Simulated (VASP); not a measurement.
# Density of states at the Fermi level: KSPACING_OPT in 8 materials

VASP 6.6.1, density of states at the Fermi level with PBE. Wanted: states at the Fermi level within 5 %; Fermi level on the dense mesh within 0.02 eV.

How a row was found: one setting at a time is tightened, the rest of the input stays as it is, and the loosest value from which all tighter runs agree with the tightest within half of the tolerance is taken.

| Material | States at the Fermi level: KSPACING_OPT | Fermi level on the dense mesh: KSPACING_OPT |
|---|---|---|
| AlFe (Pm-3m) | 0.075 | ≤ 0.4 |
| Be (P6_3/mmc) | 0.075 | 0.1 |
| Al (Fm-3m) | 0.075 | 0.1 |
| W (Im-3m) | 0.075 | 0.28 |
| Cu (Fm-3m) | 0.2 | 0.1 |
| Fe (Im-3m) | 0.2 | 0.14 |
| Ir (Fm-3m) | 0.25 | 0.25 |
| Au (Fm-3m) | 0.28 | 0.1 |

A ≤ means that even the loosest run tried was enough; a > means that the value before the tightest run was still off, so the need isn't settled.

## The tuned input of one series: Fe (Im-3m), density of states at the Fermi level

PBE, density of states on a second, denser mesh; PAW potentials Fe (PBE set).

INCAR:
```
PREC = Accurate ; ENCUT = 300
EDIFF = 1E-6 ; ISMEAR = -5
SIGMA = 0.05 ; LASPH = True
LREAL = False ; ALGO = Normal
NELM = 120 ; LWAVE = False
LCHARG = False ; NBANDS = 16
KPAR = 2 ; GGA = PE
ISPIN = 2 ; MAGMOM = 3
LMAXMIX = 4 ; NEDOS = 1001
KSPACING_OPT = 0.14 ; KPOINTS_OPT_MODE = 1
```

KPOINTS:
```
Automatic mesh
0
Gamma
  9 9 9
  0 0 0
```

POSCAR:
```
Fe
1.0
   -1.4430000000      1.4430000000      1.4430000000
    1.4430000000     -1.4430000000      1.4430000000
    1.4430000000      1.4430000000     -1.4430000000
Fe
1
Direct
    0.0000000000      0.0000000000      0.0000000000
```

Commands:
```
cat potpaw_PBE.64/Fe/POTCAR > POTCAR
mpirun -np 2 vasp_std > vasp.out
```

Time and hardware: 8 timed runs behind this (PBE relaxation) took 2.6 to 22 min of wall time each (median 8.9 min), on 2 MPI ranks of various AMD EPYC and Intel Xeon processors. The hosts were shared with other jobs.
